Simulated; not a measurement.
## A run on SnPt3 that went wrong

Someone meant to compute SnPt3 with PBE, plane waves and PAW and wrote this input.

```yaml
crystal:
  lattice:
    - [4.0, 0.0, 0.0]
    - [0.0, 4.0, 0.0]
    - [0.0, 0.0, 4.0]
  atoms:
    - { symbol: Sn, position: [0.0, 0.0, 0.0] }
    - { symbol: Pt, position: [0.0, 0.5, 0.5] }
    - { symbol: Pt, position: [0.5, 0.0, 0.5] }
    - { symbol: Pt, position: [0.5, 0.5, 0.0] }
basis:
  ecutwfc: 420
kpoints:
  mp_grid: { grid: [10, 10, 10] }
hamiltonian:
  xc: PW91x
scf:
  occupations: { method: gaussian, width: 0.1 }
output:
  forces: true
  stress: true
  eigenvalues: true
```

The program printed:

```text
Error: YAML parse error: error: line 16 column 7: hamiltonian.xc: unknown variant `PW91x`, expected one of `lda`, `lda-pw`, `pw92`, `pbe`, `pbesol`, `rpbe`, `revpbe`, `blyp`, `pbe0`, `revpbe0`, `b3lyp`, `b3lyp5`, `hse06`, `wpbeh`, `hiss`, `lc_wpbe`, `cam_b3lyp`, `hf`, `r2scan`, `r2scanh`, `r2scan0`, `r2scan50`
  --> <input>:16:7
   |
14 |   mp_grid: { grid: [10, 10, 10] }
15 | hamiltonian:
16 |   xc: PW91x
   |       ^ hamiltonian.xc: unknown variant `PW91x`, expected one of `lda`, `lda-pw`, `pw92`, `pbe`, `pbesol`, `rpbe`, `revpbe`, `blyp`, `pbe0`, `revpbe0`, `b3lyp`, `b3lyp5`, `hse06`, `wpbeh`, `hiss`, `lc_wpbe`, `cam_b3lyp`, `hf`, `r2scan`, `r2scanh`, `r2scan0`, `r2scan50`
17 | scf:
18 |   occupations: { method: gaussian, width: 0.1 }
   |
```

Task: Why did this happen?

Result: The fault is a functional's name that the program doesn't know. The name isn't in the program's list. The cure is a listed name.

Mended input, as a difference:

```diff
 hamiltonian:
-  xc: PW91x
+  xc: pbe
```

The mended run converges, with a pressure of 10.11 GPa, no gap.